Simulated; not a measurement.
LaSb, one cell by several methods

```
La Sb
1.0
     0.00000    3.28119    3.28119
     3.28119    0.00000    3.28119
     3.28119    3.28119    0.00000
La Sb
1 1
Direct
  0.00000 0.00000 0.00000
  0.50000 0.50000 0.50000
```

Atoms are numbered in the order listed.

The cell is the one relaxed in the Materials Project (mp-1065), not relaxed further here; entries there can be hypothetical.

Levels of theory: DFT, PBE, PAW with the program's default frozen-core files, fully relativistic files with spin-orbit coupling; DFT, PBE, all-electron LAPW, Dirac equation with spin-orbit coupling.

For PAW: a Γ-centred 9×9×9 k mesh, Fermi–Dirac smearing of 0.05 eV, cutoff 420 eV, no spin polarisation. LAPW targets a basis error of 0.25 meV/atom. The runs share mesh, smearing and spin set-up. Plane-wave (PAW) pressures include the program's estimate of the Pulay term.

Stress and pressure are positive in compression.

Levels count from the Fermi level.

PAW results:

```
                      quantity     PAW
                pressure (GPa)   -0.38
highest filled level at Γ (eV)  -0.265
  lowest empty level at Γ (eV)   0.297
highest filled level at U (eV)  -1.017
  lowest empty level at U (eV)   0.979
highest filled level at W (eV)  -1.391
  lowest empty level at W (eV)   1.583
```

Question: What does all-electron LAPW give for the same quantities?

Answer: 
```json
{"quantity": "pressure (GPa)", "LAPW": "-0.36"}
{"quantity": "highest filled level at Γ (eV)", "LAPW": "-0.264"}
{"quantity": "lowest empty level at Γ (eV)", "LAPW": "0.300"}
{"quantity": "highest filled level at U (eV)", "LAPW": "-1.018"}
{"quantity": "lowest empty level at U (eV)", "LAPW": "0.981"}
{"quantity": "highest filled level at W (eV)", "LAPW": "-1.392"}
{"quantity": "lowest empty level at W (eV)", "LAPW": "1.595"}
```

Time and hardware: of two timed runs behind this (inputs of 2 atoms), the shorter took 44 s of wall time and the longer 3.7 min, on one thread (processor not recorded). Launch command: `dft run input.yaml --threads 1 --pin off --max-ram 2048MiB --backend cpu --events-out ev --progress --plain --runs-dir out`. The program was a development build.
